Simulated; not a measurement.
Runs of the program on TlSe. Symmetry: Pm-3m, No. 221, cubic system. Conventional cell: a = 3.753 Å, b = 3.753 Å, c = 3.753 Å, α = 90.00°, β = 90.00°, γ = 90.00°. Tl (site symmetry m-3m) is surrounded by 8 Se at 3.25 Å. Se (site symmetry m-3m) is surrounded by 8 Tl at 3.25 Å. The cell comes from a database or a generator and needn't be the stable form of this composition.

| screening (1/Å) | gap on the mesh (eV) | pressure (GPa) |
| --- | --- | --- |
| 0.6 | none | (b) |
| 0.3 | none | -1.0 |
| 0.2 | none | -1.3 |
| 0.15 | none | (a) |
| 0.4 | none | -0.8 |
| 0.1 | none | -1.5 |

Alike in all rows: task single point; level HSE06 form with a typed share of exact exchange; potentials or basis built-in PAW; no spin polarisation; cell as given; k mesh 4 × 4 × 4; cutoff (eV) 420; smearing fermi-dirac 0.05 eV; the mesh is coarse, so values aren't converged.

Problem. Fill in the values left out.

Solution. (a) -1.4; (b) -0.3.

Caveats: all runs use coarse meshes; the PAW data sets come from PBE, with cores solved anew for the run's functional, which leaves a small shift of forces and pressure; the thresholds are loose for stress.

A k mesh can miss the band edges, and the runs leave out spin-orbit coupling on Se, Tl.

A gap of «none» marks a metal or a gap under the smearing width.

Run times: 6 timed runs behind this (inputs of 2 atoms) took 18 to 19 s of wall time each (median 18 s), on 2 threads of Intel Xeon at 2.7 GHz. Launch command: `dft run input.yaml --threads 2 --pin off --max-ram 5632MiB --backend cpu --events-out ev --progress --plain --runs-dir out`. The hosts were shared, and the program was a development build.
